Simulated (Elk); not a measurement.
# NbRu: equation of state with PBE

The system is NbRu.

```
Ru Nb
1.0
     3.00000    0.00000    0.00000
     0.00000    3.00000    0.00000
     0.00000    0.00000    3.38000
Ru Nb
1 1
Direct
  0.50000 0.50000 0.50000
  0.00000 0.00000 0.00000
```

```yaml
Program: Elk 11.2.3 (patched build)
Task: equation of state
Functional: PBE
Potentials_or_basis: APW+lo converged
rgkmax: 10
k_mesh: 9 × 9 × 8
Occupations: fermi-dirac, width 0.05 eV
Spin: no spin polarisation
Muffin-tin_radii: Nb 2.4, Ru 2.4 bohr
gmaxvr: 20
lmaxapw: 10
lmaxo: 8
nrmtscf: 1.5
nxlo: 2
lorbcnd: yes
nempty: 8
epspot: 1e-06
epsengy: 1e-05
maxscl: 120
tforce: yes
```

```
Equilibrium volume                        : 15.99 Å³/atom
Bulk modulus at fixed shape and positions : 233 GPa
Pressure derivative of the bulk modulus   : 4.2
```

Energy against volume, from the lowest point:
| volume (Å³/atom) | energy (meV/atom) |
| --- | --- |
| 14.297 | 157.60 |
| 14.602 | 101.97 |
| 14.906 | 59.67 |
| 15.210 | 29.44 |
| 15.514 | 10.07 |
| 15.818 | 0.57 |
| 16.123 | 0.00 |

All runs of the series together: 4.8 min on 4 threads of Arm Neoverse V1, on a shared host.

Caveat: the cell was scaled at fixed shape and fractional positions, which overstates the stiffness of a crystal with free parameters, most of all of layers and chains.
